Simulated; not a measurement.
## Molecular dynamics of LiMn₂O₄

The input (input.yaml):

```yaml
accuracy: low
crystal:
  lattice:
    - [0.0, 4.206633, 4.206633]
    - [4.206633, 0.0, 4.206633]
    - [4.206633, 4.206633, 0.0]
  atoms:
    - { symbol: Li, position: [0.75, 0.75, 0.75] }
    - { symbol: Li, position: [0.5, 0.5, 0.5] }
    - { symbol: Mn, position: [0.125, 0.125, 0.125], spin: 3.5 }
    - { symbol: Mn, position: [0.625, 0.125, 0.125], spin: 3.5 }
    - { symbol: Mn, position: [0.125, 0.125, 0.625], spin: 3.5 }
    - { symbol: Mn, position: [0.125, 0.625, 0.125], spin: 3.5 }
    - { symbol: O, position: [0.8882, 0.8882, 0.8882] }
    - { symbol: O, position: [0.9146, 0.3618, 0.3618] }
    - { symbol: O, position: [0.8882, 0.8882, 0.3354] }
    - { symbol: O, position: [0.3618, 0.9146, 0.3618] }
    - { symbol: O, position: [0.3354, 0.8882, 0.8882] }
    - { symbol: O, position: [0.3618, 0.3618, 0.3618] }
    - { symbol: O, position: [0.8882, 0.3354, 0.8882] }
    - { symbol: O, position: [0.3618, 0.3618, 0.9146] }
magnetization:
  spin_polarized: true
basis:
  ecutwfc: 420.0
kpoints:
  mp_grid: { grid: [2, 2, 2] }
hamiltonian:
  xc: pbe
scf:
  occupations: { method: fermi_dirac, width: 0.05 }
  lower_state_search: "off"
md:
  timestep: 1
  n_steps: 30
  ensemble: nvt_langevin
  temperature: 1500.0
  initial_velocities: maxwell_boltzmann
  seed: 195498
  friction: 0.02
```

Run as:

```bash
$ dft run input.yaml --threads 1 --pin off --max-ram 3072MiB --backend cpu --events-out ev --progress --plain --runs-dir out
```

It starts from an unrelaxed structure (largest force component 0.43 eV/Å).

Output, in part (step lines):

```
md step     0: t =     0.00 fs  T =  1392.9 K  F+E_penalty+E_count = -20549.94544644 eV  E_kin = 2.520570 eV  (23 SCF iters)
md step     1: t =     1.00 fs  T =  1171.3 K  F+E_penalty+E_count = -20549.92862092 eV  E_kin = 2.119688 eV  (16 SCF iters)
md step     2: t =     2.00 fs  T =  1192.2 K  F+E_penalty+E_count = -20549.89380877 eV  E_kin = 2.157451 eV  (16 SCF iters)
md step     3: t =     3.00 fs  T =  1225.3 K  F+E_penalty+E_count = -20549.84079150 eV  E_kin = 2.217400 eV  (17 SCF iters)
md step     4: t =     4.00 fs  T =  1140.4 K  F+E_penalty+E_count = -20549.77285770 eV  E_kin = 2.063792 eV  (16 SCF iters)
md step     5: t =     5.00 fs  T =  1330.4 K  F+E_penalty+E_count = -20549.68410520 eV  E_kin = 2.407566 eV  (17 SCF iters)
md step     6: t =     6.00 fs  T =  1232.4 K  F+E_penalty+E_count = -20549.57207451 eV  E_kin = 2.230209 eV  (16 SCF iters)
md step     7: t =     7.00 fs  T =  1194.5 K  F+E_penalty+E_count = -20549.44777265 eV  E_kin = 2.161580 eV  (19 SCF iters)
md step     8: t =     8.00 fs  T =  1085.9 K  F+E_penalty+E_count = -20549.31141241 eV  E_kin = 1.965158 eV  (18 SCF iters)
md step     9: t =     9.00 fs  T =  1042.6 K  F+E_penalty+E_count = -20549.16446374 eV  E_kin = 1.886819 eV  (19 SCF iters)
md step    10: t =    10.00 fs  T =   969.9 K  F+E_penalty+E_count = -20549.00914468 eV  E_kin = 1.755205 eV  (19 SCF iters)
md step    11: t =    11.00 fs  T =   978.2 K  F+E_penalty+E_count = -20548.84926473 eV  E_kin = 1.770244 eV  (18 SCF iters)
md step    12: t =    12.00 fs  T =   914.5 K  F+E_penalty+E_count = -20548.68870220 eV  E_kin = 1.654883 eV  (17 SCF iters)
md step    13: t =    13.00 fs  T =   846.8 K  F+E_penalty+E_count = -20548.53429760 eV  E_kin = 1.532431 eV  (18 SCF iters)
md step    14: t =    14.00 fs  T =   790.1 K  F+E_penalty+E_count = -20548.38870275 eV  E_kin = 1.429867 eV  (16 SCF iters)
md step    15: t =    15.00 fs  T =   678.1 K  F+E_penalty+E_count = -20548.25331243 eV  E_kin = 1.227053 eV  (16 SCF iters)
md step    16: t =    16.00 fs  T =   657.7 K  F+E_penalty+E_count = -20548.12944633 eV  E_kin = 1.190118 eV  (16 SCF iters)
md step    17: t =    17.00 fs  T =   654.0 K  F+E_penalty+E_count = -20548.02186162 eV  E_kin = 1.183423 eV  (15 SCF iters)
md step    18: t =    18.00 fs  T =   563.3 K  F+E_penalty+E_count = -20547.94291884 eV  E_kin = 1.019407 eV  (15 SCF iters)
md step    19: t =    19.00 fs  T =   605.4 K  F+E_penalty+E_count = -20547.89711038 eV  E_kin = 1.095586 eV  (16 SCF iters)
md step    20: t =    20.00 fs  T =   663.8 K  F+E_penalty+E_count = -20547.88640795 eV  E_kin = 1.201186 eV  (15 SCF iters)
md step    21: t =    21.00 fs  T =   764.3 K  F+E_penalty+E_count = -20547.90374201 eV  E_kin = 1.383186 eV  (15 SCF iters)
md step    22: t =    22.00 fs  T =   814.7 K  F+E_penalty+E_count = -20547.94426006 eV  E_kin = 1.474310 eV  (15 SCF iters)
md step    23: t =    23.00 fs  T =   814.2 K  F+E_penalty+E_count = -20548.00236585 eV  E_kin = 1.473488 eV  (15 SCF iters)
md step    24: t =    24.00 fs  T =   879.5 K  F+E_penalty+E_count = -20548.06145119 eV  E_kin = 1.591562 eV  (15 SCF iters)
md step    25: t =    25.00 fs  T =   926.9 K  F+E_penalty+E_count = -20548.11153465 eV  E_kin = 1.677412 eV  (14 SCF iters)
md step    26: t =    26.00 fs  T =   958.0 K  F+E_penalty+E_count = -20548.14743670 eV  E_kin = 1.733584 eV  (15 SCF iters)
md step    27: t =    27.00 fs  T =   910.0 K  F+E_penalty+E_count = -20548.16995232 eV  E_kin = 1.646723 eV  (15 SCF iters)
md step    28: t =    28.00 fs  T =  1010.2 K  F+E_penalty+E_count = -20548.18343919 eV  E_kin = 1.828070 eV  (15 SCF iters)
md step    29: t =    29.00 fs  T =   946.6 K  F+E_penalty+E_count = -20548.19458518 eV  E_kin = 1.712975 eV  (18 SCF iters)
md step    30: t =    30.00 fs  T =  1024.5 K  F+E_penalty+E_count = -20548.20117898 eV  E_kin = 1.853913 eV  (18 SCF iters)
```

All steps were run. The mean temperature of the second half is 46 % below the set value. A run of 0.03 ps of so small a system gives no equilibrium averages. No Hubbard correction was used and the magnetic state wasn't searched. Limits of this set-up: coarse k mesh, low accuracy level.

Mean squared displacements from the first frame to the last, about the centre of mass: Li 0.11 Å², Mn 0.02 Å², O 0.03 Å².

Last frame:

```xyz
14
Lattice="0.0000 4.2066 4.2066 4.2066 0.0000 4.2066 4.2066 4.2066 0.0000" Properties=species:S:1:pos:R:3
Li 6.353 6.319 6.380
Li 4.282 4.286 3.757
Mn 0.988 1.047 1.045
Mn 1.120 3.287 3.137
Mn 3.161 3.107 0.887
Mn 3.093 1.175 3.247
O 7.407 7.327 7.526
O 3.091 5.463 5.665
O 5.102 5.180 7.569
O 5.445 2.903 5.358
O 7.369 4.954 5.211
O 2.971 3.007 3.068
O 5.127 7.491 5.111
O 5.468 5.395 3.239
```

Time of the run: 8.8 min on 1 thread of Arm Neoverse V2, on a shared host, peak memory 0.53 GiB.
